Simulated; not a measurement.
Property card for SnAu5

Computed with an electronic-structure code, DFT PBEsol, scalar-relativistic, plane waves, PAW.

Settings: cutoff 420 eV, Γ-centred mesh 12×12×12 on the computed 6-atom cell, Gaussian smearing of 0.10 eV; no spin polarisation.

The structure is relaxed at this level of theory with its symmetry kept. Whether it is the stable form of this composition wasn't checked.

```cif
data_structure
_symmetry_space_group_name_H-M 'R32:H'
_symmetry_Int_Tables_number 155
_cell_length_a 5.0891
_cell_length_b 5.0891
_cell_length_c 14.3467
_cell_angle_alpha 90.000
_cell_angle_beta 90.000
_cell_angle_gamma 120.000
_cell_volume 321.79
loop_
_atom_site_label
_atom_site_type_symbol
_atom_site_symmetry_multiplicity
_atom_site_Wyckoff_symbol
_atom_site_fract_x
_atom_site_fract_y
_atom_site_fract_z
_atom_site_occupancy
Sn1 Sn 3 a 0.00000 0.00000 0.00000 1
Au1 Au 6 c 0.00000 0.00000 0.67028 1
Au2 Au 9 e 0.66667 0.00619 0.83333 1
```

```json
{
 "Space group": "R32 (No. 155)",
 "Volume per atom": "17.88 Å³",
 "Formation energy from the elements' standard states (uncorrected)": "-0.053 eV/atom",
 "Kohn–Sham band gap": "none (metal)",
 "Density of states at the Fermi level": "1.83 states/eV per cell",
 "Löwdin character within 0.5 eV of the Fermi level": "Au 6s 30 %, Au 5d 27 %, Sn 5p 22 %, unprojected 16 %",
 "Bader charges (e)": "Sn (1 in the cell) 0.91, Au (2 in the cell) -0.22, Au (3 in the cell) -0.15"
}
```

Spin-orbit coupling is left out, which matters for the bands of heavy elements.

Of two of the runs behind this, the shorter took 0.79 s of wall time and the longer 24 s, on 4 threads (processor not recorded). The program was a development build.
